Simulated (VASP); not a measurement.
# Al2Ru (I4/mmm) in VASP: notebook

The runs below take Al2Ru through single point, with PBE.

All numbers are computed with VASP 6.6.1; they aren't measurements. Logs are shortened: lines on timing, memory, paths and dates and some standing lists are left out, and cuts for length are marked.

## 1. Starting point

The structure is tetragonal, space group I4/mmm (No. 139). Conventional cell: a = 3.150 Å, b = 3.150 Å, c = 8.474 Å, α = 90.00°, β = 90.00°, γ = 90.00°. Around Al (site symmetry 4mm) lie 5 Ru at 2.60 to 2.89 Å and 5 Al at 2.70 to 2.71 Å. Ru (site symmetry 4/mmm) is surrounded by 10 Al at 2.60 to 2.89 Å.

The cell comes from a database or a generator and needn't be the stable form of this composition.

## 2. Single point, PBE

Input file INCAR:

```
  PREC = Accurate
  ENCUT = 520
  EDIFF = 1E-7
  ISMEAR = 0
  SIGMA = 0.1
  LREAL = F
  LASPH = T
  NELM = 100
  ALGO = Fast
  ISIF = 2
  LWAVE = F
  LCHARG = F
  GGA = PE
  NBANDS = 17
```

Input file KPOINTS:

```
regular mesh
0
Gamma
  18 18 18
```

Input file POSCAR:

```
Al2Ru
1.0
   -1.5748567098      1.5748567098      4.2372364937
    1.5748567098     -1.5748567098      4.2372364937
    1.5748567098      1.5748567098     -4.2372364937
Al Ru
2 1
Direct
    0.6593576065      0.6593576065      0.0000000000
    0.3406423935      0.3406423935      0.0000000000
    0.0000000000      0.0000000000      0.0000000000
```

Potentials or basis: VASP PAW PBE potentials, release 64 (Al, Ru_pv).

Started as:

```sh
$ cat potpaw_PBE.64/Al/POTCAR potpaw_PBE.64/Ru_pv/POTCAR > POTCAR
$ mpirun -np 1 vasp_std > vasp.out
```

OUTCAR:

```text
PREC = Accurate
   ENCUT = 520
   EDIFF = 1E-7
   ISMEAR = 0
   LREAL = F
   LASPH = T
   NELM = 100
   ISIF = 2
   GGA = PE

 ion  position               nearest neighbor table
   1  0.659  0.659  0.000-   3 2.60   3 2.60   3 2.60   3 2.60   2 2.70   2 2.71   2 2.71   2 2.71
                             2 2.71   3 2.89
   2  0.341  0.341  0.000-   3 2.60   3 2.60   3 2.60   3 2.60   1 2.70   1 2.71   1 2.71   1 2.71
                             1 2.71   3 2.89
   3  0.000  0.000  0.000-   1 2.60   1 2.60   1 2.60   2 2.60   1 2.60   2 2.60   2 2.60   2 2.60
                             1 2.89   2 2.89

  LATTYP: Found a body centered tetragonal cell.
 ALAT       =     3.1497134196
 C/A-ratio  =     2.6905536658

  Lattice vectors:

 A1 = (  -1.5748567098,   1.5748567098,   4.2372364937)
 A2 = (   1.5748567098,  -1.5748567098,   4.2372364937)
 A3 = (   1.5748567098,   1.5748567098,  -4.2372364937)

Analysis of symmetry for initial positions (statically):
=====================================================================
 Subroutine PRICEL returns:
 Original cell was already a primitive cell.

 Routine SETGRP: Setting up the symmetry group for a
 body centered tetragonal supercell.

 Subroutine GETGRP returns: Found 16 space group operations
 (whereof 16 operations were pure point group operations)
 out of a pool of 16 trial point group operations.

The static configuration has the point symmetry D_4h.

Analysis of symmetry for dynamics (positions and initial velocities):
=====================================================================
 Subroutine PRICEL returns:
 Original cell was already a primitive cell.

 Routine SETGRP: Setting up the symmetry group for a
 body centered tetragonal supercell.

 Subroutine GETGRP returns: Found 16 space group operations
 (whereof 16 operations were pure point group operations)
 out of a pool of 16 trial point group operations.

The dynamic configuration has the point symmetry D_4h.

 Subroutine INISYM returns: Found 16 space group operations
 (whereof 16 operations are pure point group operations),
 and found     1 'primitive' translations

----------------------------------------------------------------------------------------

                                     Primitive cell

  volume of cell :      42.0363

  direct lattice vectors                    reciprocal lattice vectors
    -1.574856710  1.574856710  4.237236494     0.000000000  0.317489202  0.118001438
     1.574856710 -1.574856710  4.237236494     0.317489202  0.000000000  0.118001438
     1.574856710  1.574856710 -4.237236494     0.317489202  0.317489202  0.000000000

  length of vectors
     4.786911365  4.786911365  4.786911365     0.338708920  0.338708920  0.448997535

  position of ions in fractional coordinates (direct lattice)
     0.659357607  0.659357607  0.000000000
     0.340642393  0.340642393  0.000000000
     0.000000000  0.000000000  0.000000000

  ion indices of the primitive-cell ions
   primitive index   ion index
                 1           1
                 2           2
                 3           3

----------------------------------------------------------------------------------------

 KPOINTS: regular mesh

Automatic generation of k-mesh.
 Grid dimensions read from file:
 generate k-points for:   18   18   18

 Generating k-lattice:

  Cartesian coordinates                     Fractional coordinates (reciprocal lattice)
     0.000000000  0.017638289  0.006555635     0.055555556  0.000000000 -0.000000000
     0.017638289  0.000000000  0.006555635     0.000000000  0.055555556 -0.000000000
     0.017638289  0.017638289  0.000000000     0.000000000  0.000000000  0.055555556

  Length of vectors
     0.018817162  0.018817162  0.024944308

  Shift w.r.t. Gamma in fractional coordinates (k-lattice)
     0.000000000  0.000000000  0.000000000

 Subroutine IBZKPT returns following result:
 ===========================================

 Found    480 irreducible k-points:

 Following reciprocal coordinates:
            Coordinates               Weight
  0.000000  0.000000  0.000000      1.000000
  0.055556 -0.000000  0.000000      8.000000
  0.111111 -0.000000  0.000000      8.000000
  0.166667 -0.000000  0.000000      8.000000
  0.222222  0.000000  0.000000      8.000000
  0.277778 -0.000000  0.000000      8.000000
[... 16 lines left out ...]
 -0.277778  0.055556 -0.000000     16.000000
 -0.222222  0.055556  0.000000     16.000000
 [... further k-points ...]
   k-points           NKPTS =    480   k-points in BZ     NKDIM =    480   number of bands    NBANDS=     17
   number of dos      NEDOS =    301   number of ions     NIONS =      3
   total plane-waves  NPLWV =  46656
   dimension x,y,z NGX =    36 NGY =   36 NGZ =   36
   dimension x,y,z NGXF=    72 NGYF=   72 NGZF=   72
   ions per type =               2   1
   NGX,Y,Z   is equivalent  to a cutoff of  12.50, 12.50, 12.50 a.u.
   NGXF,Y,Z  is equivalent  to a cutoff of  25.01, 25.01, 25.01 a.u.
 SYSTEM =  unknown system
   PREC   = accura    normal or accurate (medium, high low for compatibility)
   ISTART =      0    job   : 0-new  1-cont  2-samecut
   ICHARG =      2    charge: 1-file 2-atom 10-const
   ISPIN  =      1    spin polarized calculation?
   LNONCOLLINEAR =      F non collinear calculations
   LSORBIT =      F    spin-orbit coupling
   LASPH  =      T    aspherical Exc in radial PAW
   ENCUT  =  520.0 eV  38.22 Ry    6.18 a.u.   8.90  8.90  8.90*2*pi/ulx,y,z
   NELM   =    100;   NELMIN=  2; NELMDL= -5     # of ELM steps
   EDIFF  = 0.1E-06   stopping-criterion for ELM
   LREAL  =      F    real-space projection
   EDIFFG = 0.1E-05   stopping-criterion for IOM
   NSW    =      0    number of steps for IOM
   IBRION =     -1    ionic relax: 0-MD 1-quasi-New 2-CG
   NFREE  =      0    steps in history (QN), initial steepest desc. (CG)
   ISIF   =      2    stress and relaxation
   ISYM   =      2    0-nonsym 1-usesym 2-fastsym
   POTIM  = 0.5000    time-step for ionic-motion
   TEBEG  =    0.0;   TEEND  =   0.0 temperature during run
   PSTRESS=    0.0 pullay stress
   NELECT =      20.0000    total number of electrons
   NUPDOWN=      -1.0000    fix difference up-down
   EMIN   =  10.00;   EMAX   =-10.00  energy-range for DOS
   EFERMI =   0.00;   METHOD = LEGACY
   ISMEAR =     0;   SIGMA  =   0.10  broadening in eV -4-tet -1-fermi 0-gaus
   EFERMI_NEDOS =   21; number of points for ismear=-14 and -15
   IALGO  =     68    algorithm
   IMIX   =      4    mixing-type and parameters
     AMIX     =   0.40;   BMIX     =  1.00
     AMIX_MAG =   1.60;   BMIX_MAG =  1.00
  volume/ion in A,a.u.               =      14.01        94.56
  Fermi-wavevector in a.u.,A,eV,Ry     =   1.278036  2.415139 22.223445  1.633377
  Thomas-Fermi vector in A             =   2.410602
   LORBIT       =      0    0 simple, 1 ext, 2 COOP (PROOUT), +10 PAW based schemes
   GGA     = PE    functional components
   LHFCALC =     F    Hartree Fock is set to
   AEXX    =    0.0000 exact exchange contribution
   IVDW    =     0    specifies the selected vdW correction
   LEPSILON=     F    determine dielectric tensor
   LRPA    =     F    only Hartree local field effects (RPA)
 non-spin polarized calculation
 RMM-DIIS sequential band-by-band and
 Gauss-broadening in eV      SIGMA  =   0.10
  energy-cutoff  :      520.00
  volume of cell :       42.04
 maximum number of plane-waves:      1156
   NGX = 17   NGY = 17   NGZ = 17

 number of electron      19.9999998 magnetization

 Free energy of the ion-electron system (eV)
  ---------------------------------------------------
  ext. energy  EPLUGINS =         0.00000000
  ---------------------------------------------------
  free energy    TOTEN  =       -18.71489743 eV

  energy without entropy =      -18.71353363  energy(sigma->0) =      -18.71421553

 E-fermi :  10.3276     XC(G=0): -11.8193

 val. band max:       10.3274863949   @ k =  -0.2778   0.2222  -0.0000
 cond. band min:      10.3348626993   @ k =  -0.2778   0.2778   0.0000
 fundamental gap:      0.0073763044
 Fermi energy:        10.3275971941

 k-point     1 :       0.0000    0.0000    0.0000
  band No.  band energies     occupation
      1     -32.3017      2.00000
      2     -32.3017      2.00000
      3     -32.2099      2.00000
      4      -0.4508      2.00000
      5       5.0442      2.00000
      6       6.6459      2.00000
[... 9 lines left out ...]
     16      16.4092      0.00000
     17      17.8317      0.00000

 k-point     2 :       0.0556   -0.0000    0.0000
  band No.  band energies     occupation
      1     -32.3053      2.00000
      2     -32.3014      2.00000
      3     -32.2095      2.00000
      4      -0.3939      2.00000
      5       5.0690      2.00000
      6       6.6652      2.00000
[... 9 lines left out ...]
     16      16.7089      0.00000
     17      18.3745      0.00000

 k-point     3 :       0.1111   -0.0000    0.0000
  band No.  band energies     occupation
      1     -32.3157      2.00000
      2     -32.3005      2.00000
      3     -32.2085      2.00000
      4      -0.2245      2.00000
      5       5.1387      2.00000
      6       6.7164      2.00000
[... 9 lines left out ...]
     16      17.2106      0.00000
     17      19.4764      0.00000

 k-point     4 :       0.1667   -0.0000    0.0000
  band No.  band energies     occupation
      1     -32.3316      2.00000
      2     -32.2991      2.00000
      3     -32.2070      2.00000
      4       0.0545      2.00000
      5       5.2371      2.00000
      6       6.7640      2.00000
[... 9 lines left out ...]
     16      17.8690      0.00000
     17      20.6988      0.00000
[... 343 lines left out ...]
      1     -32.3905      2.00000
      2     -32.2974      2.00000
      3     -32.2010      2.00000
      4       1.4631      2.00000
      5       5.3024      2.00000
      6       6.3218      2.00000
[... 9 lines left out ...]
     16      19.4260      0.00000
     17      20.8032      0.00000

 k-point    23 :      -0.2778    0.0556   -0.0000
  band No.  band energies     occupation
      1     -32.3712      2.00000
      2     -32.2991      2.00000
      3     -32.2028      2.00000
      4       0.9073      2.00000
      5       5.5189      2.00000
      6       6.4093      2.00000
[... 9 lines left out ...]
     16      18.8917      0.00000
     17      20.5433      0.00000

 k-point    24 :      -0.2222    0.0556    0.0000
  band No.  band energies     occupation
      1     -32.3506      2.00000
      2     -32.3010      2.00000
      3     -32.2048      2.00000
      4       0.4395      2.00000
      5       5.5009      2.00000
      6       6.6505      2.00000
[... 9 lines left out ...]
     16      18.3891      0.00000
     17      21.1629      0.00000

 [... further k-points ...]

------------------------ aborting loop because EDIFF is reached ----------------------------------------

  FORCE on cell =-STRESS in cart. coord.  units (eV):
  Direction    XX          YY          ZZ          XY          YZ          ZX
  --------------------------------------------------------------------------------------
  -------------------------------------------------------------------------------------
  Total       -0.0059785     -0.0059785     -0.0119150      0.0000000      0.0000000      0.0000000
  in kB       -0.2278640     -0.2278640     -0.4541299      0.0000000      0.0000000      0.0000000
  external PRESSURE =      -0.3032860 kB  Pullay stress =       0.0000000 kB

 VOLUME and BASIS-vectors are now :
 -----------------------------------------------------------------------------
  energy-cutoff  :      520.00
  volume of cell :       42.04
      direct lattice vectors                 reciprocal lattice vectors
    -1.574856710  1.574856710  4.237236494     0.000000000  0.317489202  0.118001438
     1.574856710 -1.574856710  4.237236494     0.317489202  0.000000000  0.118001438
     1.574856710  1.574856710 -4.237236494     0.317489202  0.317489202  0.000000000

 POSITION                                       TOTAL-FORCE (eV/Angst)
 -----------------------------------------------------------------------------------
      0.00000      0.00000      5.58771        -0.000000     -0.000000      0.006004
      0.00000      0.00000      2.88676         0.000000      0.000000     -0.006004
      0.00000      0.00000      0.00000         0.000000      0.000000      0.000000
 -----------------------------------------------------------------------------------
    total drift:                                0.000000     -0.000000      0.000000

  FREE ENERGIE OF THE ION-ELECTRON SYSTEM (eV)
  ---------------------------------------------------
  free  energy   TOTEN  =       -18.7148974312 eV

  energy  without entropy=      -18.7135336329  energy(sigma->0) =      -18.71421553
```

Wall time 4.9 min (1 thread of Intel Xeon Platinum 8559C (Emerald Rapids), shared host); peak memory 0.47 GiB.

What came out:

| Quantity | Value |
| --- | --- |
| Free energy | -18.7149 eV |
| Pressure | 0.0 GPa |
| Largest force | 0.006 eV/Å |
| Band gap on the k mesh | none (metal or under the smearing width) |

Forces on the atoms (eV/Å):
```
Al   0.000  0.000  0.006
Al   0.000  0.000 -0.006
Ru   0.000  0.000  0.000
```

(Part 1 of 3 ends here.)
